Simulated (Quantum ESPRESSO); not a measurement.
Rh:

```
Rh
1.0
     0.00000    1.89785    1.89785
     1.89785    0.00000    1.89785
     1.89785    1.89785    0.00000
Rh
1
Direct
  0.00000 0.00000 0.00000
```

Program: Quantum ESPRESSO 7.5. Alike in all runs: task band structure; potentials or basis SG15 PBE 1.2; no spin polarisation; cell as given; cutoff (eV) 952; smearing fermi-dirac 0.05 eV.

Problem. Order these runs on this cell by their pressure, lowest first.
A. level RPBE; k mesh 12 × 12 × 12; SCF threshold 2e-10 Ry
B. level LDA; k mesh 12 × 12 × 12; form of the LDA correlation PZ81; SCF threshold 2e-10 Ry
C. level r2SCAN; k mesh 9 × 9 × 9; SCF threshold 1e-08 Ry; symmetry off
D. level EV93PW91; k mesh 12 × 12 × 12; SCF threshold 2e-10 Ry
E. level PBEsol; k mesh 12 × 12 × 12; SCF threshold 2e-10 Ry

Solution. B (-11.3 GPa), E (-4.2 GPa), C (-1.0 GPa), A (12.8 GPa), D (36.2 GPa).

Caveats: the potentials were made for another functional, which shifts forces and pressure; the potentials were made for a functional far from this one (some runs); the pressure on the cell as given is tens of GPa (some runs).

Runs at the PBE level aren't shown here.

Wall-clock times: PBEsol band structure, 23 s; RPBE band structure, 23 s; EV93PW91 band structure, 23 s; LDA band structure, 24 s; r2SCAN band structure, 4.4 min. They ran on one thread of Arm Neoverse V1. The times give a sense of scale, and aren't a controlled comparison. The hosts were shared with other jobs, which can slow a run.
